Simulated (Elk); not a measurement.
**Run record: optical spectra of TaRu (P4/mmm)**

Level of theory: PBEsol, all-electron APW+lo in Elk 11.2.3 with local patches, scalar-relativistic.

The structure is one entry of a database and needn't be the stable phase.

The folder already holds the converged ground state and the states on this k mesh.

The species files are Elk's own with the sphere radii set to Ta 2.48, Ru 2.3 bohr.

Command line:

```sh
OMP_NUM_THREADS=1 elk
```

elk.in:

```
tasks
  121

xctype
  22

rgkmax
  7.5

gmaxvr
  14.0

lmaxapw
  9

lmaxo
  7

lmaxi
  2

nrmtscf
  1.5

lradstp
  4

nempty
  14

epspot
  1e-06

epsengy
  0.0001

maxscl
  150

swidth
  0.007

lorbcnd
  .true.

nxlo
  3

intraband
  .true.

sppath
  './'

avec
  5.76933385848 0.00000000000 0.00000000000
  0.00000000000 5.76933385848 0.00000000000
  0.00000000000 0.00000000000 6.40428183636

atoms
  2
  'Ta.in'
  1
  0.500000000000 0.500000000000 0.500000000000   0.000 0.000 0.000
  'Ru.in'
  1
  0.000000000000 0.000000000000 0.000000000000   0.000 0.000 0.000

ngridk
  16 16 16

wplot
  150 100 0
  0.007350 1.109830

optcomp
  1 1
  2 2
  3 3
```

Output (shortened where marked):

```
| Elk code version 11.2.3 started |

| Current task : 121 |

Info(findsymcrys): atomic basis shift (lattice) :
  0.5000000000      0.5000000000      0.5000000000
See GEOMETRY.OUT for new atomic positions

Info(dielectric):
 dielectric tensor written to EPSILON_ij.OUT
 optical conductivity written to SIGMA_ij.OUT
 plasma frequency written to PLASMA_ij.OUT
 for components
  i = 1, j = 1
  i = 2, j = 2
  i = 3, j = 3

| Elk code stopped |
```

The tasks finished; they iterate nothing.

Optical constants:

Independent-particle optical response of a crystal from Kohn-Sham bands on the k mesh, Lorentzian lines, Drude term, no local fields or excitons; Cartesian axes as in the input; normal incidence from vacuum, light polarised along x.

| Property | Result |
| --- | --- |
| Line width | 0.1905 eV |
| Further gaussian width | 0.3 eV |

```csv
photon energy (eV),refractive index,extinction,reflectivity,loss function,absorption (×10⁵ cm⁻¹)
1.2,3.672,3.766,0.5921,0.0361,4.581
2.4,4.065,3.344,0.5586,0.0354,8.135
3.6,2.831,3.327,0.5602,0.0517,12.14
4.8,2.406,2.972,0.529,0.0669,14.46
6,1.798,3.027,0.5767,0.0708,18.41
7.2,1.018,2.496,0.6048,0.0962,18.21
8.4,0.776,1.868,0.533,0.1731,15.91
9.6,0.951,1.3,0.308,0.3673,12.65
10.8,1.117,1.327,0.2843,0.3274,14.53
12,1.044,1.306,0.2904,0.3489,15.89
13.2,0.986,1.205,0.2691,0.4044,16.12
14.4,0.892,1.077,0.2472,0.5027,15.72
15.6,1.044,0.895,0.1611,0.5224,14.15
16.8,1.18,1.082,0.2031,0.3886,18.42
18,0.886,1.231,0.3015,0.4121,22.46
19.2,0.617,1.002,0.3178,0.6449,19.5
20.4,0.711,0.795,0.2008,0.8738,16.43
21.6,0.725,0.757,0.1829,0.9086,16.58
22.8,0.676,0.733,0.192,1.003,16.94
24,0.611,0.643,0.1879,1.269,15.65
25.2,0.594,0.48,0.1426,1.676,12.26
26.4,0.659,0.384,0.0908,1.493,10.28
27.6,0.717,0.334,0.0627,1.225,9.34
28.8,0.766,0.255,0.0378,0.9217,7.457
30,0.838,0.212,0.0209,0.6383,6.461
```

**Optical peaks**

A zero of eps1 gives a sharp plasmon only where eps2 is small.

```json
{"Window top": "30 eV", "Line width": "0.1905 eV", "Further gaussian width": "0.3 eV", "ε₁ rises through zero at x": "1.22, 15.02, 24.57 eV", "ε₂ there x": "27.57, 1.74, 0.68", "ε₁ rises through zero at z": "1.36, 23.85 eV", "ε₂ there z": "19.07, 0.75", "Plasma energy (x, y, z)": "6.506, 6.506, 6.727 eV", "Reflectivity at 1 eV, x-polarised": "0.6652", "Reflectivity at 2 eV, x-polarised": "0.5502", "Reflectivity at 3 eV, x-polarised": "0.5744"}
```

Dielectric function:

```
Line width             : 0.1905 eV
Further gaussian width : 0.3 eV
```

| photon energy (eV) | dielectric real xx | dielectric imag xx | dielectric real zz | dielectric imag zz |
| --- | --- | --- | --- | --- |
| 0.6 | -68.8 | 54.45 | -83.72 | 52.14 |
| 1.2 | -0.703 | 27.66 | -5.845 | 20.34 |
| 1.8 | 7.329 | 26.85 | 8.764 | 18.15 |
| 2.4 | 5.338 | 27.19 | 12.65 | 22.86 |
| 3 | -0.53 | 24.74 | 6.583 | 27.24 |
| 3.6 | -3.056 | 18.84 | -1.197 | 23.99 |
| 4.2 | -2.506 | 15.71 | -3.667 | 18.64 |
| 4.8 | -3.046 | 14.3 | -4.051 | 15.61 |
| 5.4 | -4.142 | 12.94 | -5.248 | 13.99 |
| 6 | -5.931 | 10.88 | -7.353 | 10.86 |
| 6.6 | -6.337 | 7.486 | -6.618 | 6.747 |
| 7.2 | -5.194 | 5.08 | -4.711 | 5.088 |
| 7.8 | -3.949 | 3.769 | -3.895 | 4.464 |
| 8.4 | -2.889 | 2.899 | -3.391 | 3.429 |
| 9 | -1.779 | 2.395 | -2.442 | 2.643 |
| 9.6 | -0.786 | 2.472 | -1.589 | 2.361 |
| 10.2 | -0.439 | 2.939 | -0.956 | 2.225 |
| 10.8 | -0.513 | 2.966 | -0.324 | 2.326 |
| 11.4 | -0.525 | 2.976 | -0.182 | 2.683 |
| 12 | -0.617 | 2.726 | -0.163 | 2.669 |
| 12.6 | -0.514 | 2.548 | -0.142 | 2.823 |
| 13.2 | -0.48 | 2.376 | -0.33 | 2.72 |
| 13.8 | -0.443 | 2.221 | -0.338 | 2.712 |
| 14.4 | -0.365 | 1.92 | -0.655 | 2.506 |
| 15 | -0.012 | 1.743 | -0.569 | 2.111 |
| 15.6 | 0.29 | 1.869 | -0.419 | 1.933 |
| 16.2 | 0.434 | 2.155 | -0.209 | 1.908 |
| 16.8 | 0.222 | 2.554 | -0.372 | 1.952 |
| 17.4 | -0.354 | 2.593 | -0.339 | 1.687 |
| 18 | -0.732 | 2.181 | -0.211 | 1.663 |
| 18.6 | -0.844 | 1.667 | -0.311 | 1.622 |
| 19.2 | -0.623 | 1.237 | -0.303 | 1.457 |
| 19.8 | -0.3 | 1.084 | -0.279 | 1.345 |
| 20.4 | -0.125 | 1.13 | -0.237 | 1.206 |
| 21 | -0.096 | 1.128 | -0.133 | 1.105 |
| 21.6 | -0.048 | 1.099 | -0.057 | 1.1 |
| 22.2 | -0.064 | 1.084 | -0.093 | 1.087 |
| 22.8 | -0.081 | 0.991 | -0.128 | 0.949 |
| 23.4 | -0.072 | 0.902 | -0.062 | 0.813 |
| 24 | -0.041 | 0.786 | 0.015 | 0.735 |
| 24.6 | 0.003 | 0.673 | 0.087 | 0.634 |
| 25.2 | 0.122 | 0.57 | 0.234 | 0.589 |
| 25.8 | 0.214 | 0.546 | 0.31 | 0.643 |
| 26.4 | 0.287 | 0.507 | 0.288 | 0.641 |
| 27 | 0.362 | 0.492 | 0.301 | 0.575 |
| 27.6 | 0.402 | 0.479 | 0.345 | 0.513 |
| 28.2 | 0.449 | 0.432 | 0.412 | 0.458 |
| 28.8 | 0.521 | 0.391 | 0.475 | 0.425 |
| 29.4 | 0.6 | 0.367 | 0.544 | 0.39 |
| 30 | 0.656 | 0.356 | 0.588 | 0.375 |

Keep in mind: no spin-orbit coupling on heavy atoms; this read-out of Elk was held against a second program or published values on a few crystals only; spectra summed at the mesh points alone.

Cost: 37 s on 1 thread of Intel(R) Xeon(R) Platinum 8488C (Sapphire Rapids), with other jobs on the host, peak memory 0.04 GiB.
